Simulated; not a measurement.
**AlHSO5 — 33S NMR of the central transition**

Cell: a computed structure from the Materials Project (it need not be an observed phase).

```cif
data_AlHSO5
_symmetry_space_group_name_H-M 'C2/c'
_symmetry_Int_Tables_number 15
_cell_length_a 7.1572
_cell_length_b 7.2549
_cell_length_c 7.0754
_cell_angle_alpha 90.000
_cell_angle_beta 118.998
_cell_angle_gamma 90.000
loop_
_atom_site_label
_atom_site_type_symbol
_atom_site_symmetry_multiplicity
_atom_site_Wyckoff_symbol
_atom_site_fract_x
_atom_site_fract_y
_atom_site_fract_z
Al Al 4 b 0.5000 0.0000 0.0000
H H 4 e 0.5000 0.7806 0.2500
S S 4 e 0.5000 0.3691 0.2500
O7 O 8 f 0.1873 0.9920 0.3495
O11 O 8 f 0.5095 0.2510 0.0834
O15 O 4 e 0.5000 0.9152 0.2500
```

One atom of each set is listed; the run and its k-mesh use a cell of 16 atoms with edges of 5.10, 5.10, 7.08 Å.

All values are calculated (DFT, r2SCAN, plane waves and PAW (field gradients read without the response of the frozen cores, which leaves them typically 4 to 6 % off), scalar-relativistic, 500 eV cutoff, Γ-centred 5×5×4 k-points, Fermi–Dirac smearing 0.02 eV), not measured.

33S has I = 3/2 and Q = -69.40 mb (Pyykkö 2018); at 35.2 T its Larmor frequency is ν₀ = 115.2 MHz. Only the quadrupole interaction is simulated: positions count from each site's isotropic chemical shift, and J coupling is left out, as are shift anisotropy and dipolar coupling, which fast spinning averages.

Simulated pattern of one S site (fast magic-angle spinning, Gaussian broadening 0.1 kHz):

| offset (kHz) | height |
| --- | --- |
| -3.231 | 0 |
| -3.120 | 1 |
| -3.010 | 8 |
| -2.900 | 15 |
| -2.790 | 17 |
| -2.679 | 17 |
| -2.569 | 18 |
| -2.459 | 19 |
| -2.349 | 20 |
| -2.239 | 21 |
| -2.128 | 23 |
| -2.018 | 24 |
| -1.908 | 27 |
| -1.798 | 33 |
| -1.688 | 62 |
| -1.577 | 90 |
| -1.467 | 100 |
| -1.357 | 80 |
| -1.247 | 60 |
| -1.136 | 50 |
| -1.026 | 44 |
| -0.916 | 40 |
| -0.806 | 37 |
| -0.696 | 34 |
| -0.585 | 32 |
| -0.475 | 30 |
| -0.365 | 28 |
| -0.255 | 27 |
| -0.145 | 26 |
| -0.034 | 18 |
| 0.076 | 2 |
| 0.186 | 0 |

Task: Which |C_Q| and η does the pattern imply?

Result: The pattern spans 3.06 kHz before broadening and its centre of gravity is at -1.38 kHz, which fixes P_Q; the places of the horns and steps fix η. That gives P_Q = 2.52 MHz, |C_Q| = 2.22 MHz and η = 0.93. The sign of C_Q can't be read from the pattern.

At this cell the r2SCAN pressure is -5 GPa, so with r2SCAN the cell would shrink if it were relaxed. The entry's cell may itself be off. The largest force is 0.5 eV/Å, so the atoms aren't at the calculated equilibrium and relaxing them would move these values.

The run behind this (16 atoms in its input) took 22 s of wall time on one thread of AMD EPYC 9R14 (Zen 4), with a peak memory of 0.94 GiB. Command: `dft run input.yaml --threads 1 --pin off --max-ram 3072MiB --backend cpu --events-out ev --progress --plain --runs-dir out`. The host was shared, so the time is rough. The program was a development build.
